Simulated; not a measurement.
Space group Pmmn:1 (No. 59). a = 3.208 Å, b = 3.921 Å, c = 7.038 Å, α = 90.00°, β = 90.00°, γ = 90.00°
```csv
atom,site,symmetry,x,y,z
Cu,2b,mm2,0.0000,0.5000,0.4649
Te,2a,mm2,0.0000,0.0000,0.2273
```

Equation of state of this CuTe structure (not necessarily the ground state), with shape and atoms relaxed at each volume where symmetry leaves them free. It has no gap at any of these volumes. Computed with DFT PBEsol, scalar-relativistic, plane waves, PAW.

Settings: cutoff 420 eV, Γ-centred mesh 14×10×6 on the computed 4-atom cell, Gaussian smearing of 0.10 eV; no spin polarisation.

```json
{"V (Å³/atom)": "20.802", "E − E(largest V) (meV/atom)": "2.81", "P (GPa)": "1.71"}
{"V (Å³/atom)": "21.466", "E − E(largest V) (meV/atom)": "-1.83", "P (GPa)": "0.69"}
{"V (Å³/atom)": "22.130", "E − E(largest V) (meV/atom)": "-3.21", "P (GPa)": "0.01"}
{"V (Å³/atom)": "22.794", "E − E(largest V) (meV/atom)": "-2.38", "P (GPa)": "-0.45"}
{"V (Å³/atom)": "23.458", "E − E(largest V) (meV/atom)": "0.00", "P (GPa)": "-0.72"}
```

Task: Fit a third-order Birch–Murnaghan equation to E(V).

Result: V0 = 22.17 Å³/atom, B0 = 18 GPa, B0' = 11.7. B0' is unusual or poorly fixed by this range. Weakly bound parts are held here without a dispersion correction, so V0, B0 and B0' are rough as values of the real crystal.

Spin-orbit coupling is left out, which matters for the bands of heavy elements. The cell holds layers, and where no dispersion correction was added their binding is poorly described.

Wall time of the runs with 4 atoms in the input, where recorded: PBEsol fixed-volume relaxation (4 runs), 3.9 to 5 min each; PBEsol cell relaxation, 6.6 min. They ran on one thread of Arm Neoverse V1. Launch command: `dft run input.yaml --threads 1 --pin off --max-ram 2560MiB --backend cpu --events-out ev --progress --plain --runs-dir out`. Each time covers all that its run computed. The hosts were shared, so the times are rough. The program was a development build.
